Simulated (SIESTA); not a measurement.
MoSe2, 12 atoms in the cell. The cell holds a slab with vacuum, 12 atoms: a = 3.321 Å, b = 3.321 Å, c = 36.044 Å, α = 90.00°, β = 90.00°, γ = 120.00°. 

| Property | Result |
| --- | --- |
| Program | SIESTA 5.4.2 |
| Task | band structure |
| Functional | LDA |
| Potentials or basis | PseudoDojo 0.4 standard (LDA files) |
| Basis | DZP (energy shift 0.003 Ry; two zetas on semicore shells) |
| Grid cutoff | 800 Ry |
| Energy shift | 0.003 Ry |
| k mesh | 9 × 9 × 1 |
| Occupations | fermi-dirac, width 0.05 eV |
| Spin | no spin polarisation |

Potentials or basis: PseudoDojo 0.4 standard (LDA files), DZP (energy shift 0.003 Ry; two zetas on semicore shells).

The run is started by

```bash
$ siesta MoSe2.fdf > MoSe2.out 2>&1
```

Hardware: 1 thread of Intel(R) Xeon(R) Processor @ 2.50GHz (Skylake/Cascade Lake) (shared host).

Question: How long does it take, and how much memory?

Answer: It took 14 min on 1 thread of Intel(R) Xeon(R) Processor @ 2.50GHz (Skylake/Cascade Lake), on a shared host, peak memory 1.1 GiB. Counts: scf iterations 12, k points 41, bands 276.
